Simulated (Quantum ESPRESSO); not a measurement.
**KNbO3: zone-centre phonons under several settings**

```
Nb K O
1.0
     3.99600    0.00000    0.00000
     0.00000    3.99600    0.00000
     0.00000    0.00000    4.06300
Nb K O
1 1 3
Direct
  0.50000 0.50000 0.50000
  0.00000 0.00000 0.01800
  0.00000 0.50000 0.54000
  0.50000 0.00000 0.54000
  0.50000 0.50000 0.04400
```

Measurements of this composition are mostly on another form, of space group No. 38.

All runs used Quantum ESPRESSO 7.5; potentials PseudoDojo 0.4.1 SR PBE standard; k mesh 4 × 4 × 4, shifted; no spin polarisation; cutoff 1143 eV; occupations smeared at first, fixed for the response.

| level | geometry | volume (Å³/atom) | pressure (GPa) | lowest optical mode without the field (cm⁻¹) | highest optical mode without the field (cm⁻¹) | sum of the Born charges (e) |
| --- | --- | --- | --- | --- | --- | --- |
| BLYP | given cell, atoms relaxed | 12.98 | 7.2 | 66i | 558 | 0.15 |
| rPW86PBE+rVV10 | relaxed cell | ? | 0.0 | ? | ? | ? |
| rev-vdW-DF2 | given cell, atoms relaxed | 12.98 | 0.0 | 107i | 559 | 0.13 |

Question: What stands in the row left open?

Answer: Volume 13.23 Å³/atom; lowest optical mode without the field 92i cm⁻¹; highest optical mode without the field 551 cm⁻¹; sum of the Born charges 0.14 e.

Values marked i are imaginary: the cell is unstable against those modes at that level, or the meshes are too thin.

Caveats: the potentials were made for another functional, which shifts forces and pressure; some modes are imaginary; the cell is more than 3 GPa from zero pressure, which shifts response properties (some runs).

For the row left open. Caveat: the mesh is thin for the dielectric tensor, Born charges and intensities, which usually come out too large; the potentials were made for another functional, which shifts forces and pressure; some modes are imaginary; the Born charges break their sum rule by 0.14 e, a sign of too thin a mesh.

Timing: 3 timed runs behind this needed 17 to 24 min of wall time each, on one thread of Arm Neoverse V1 or Arm Neoverse V2. Of these: BLYP phonon run, 17 min; rev-vdW-DF2 phonon run, 24 min. The times give a sense of scale, and aren't a controlled comparison. The hosts were shared, so the times are rough.
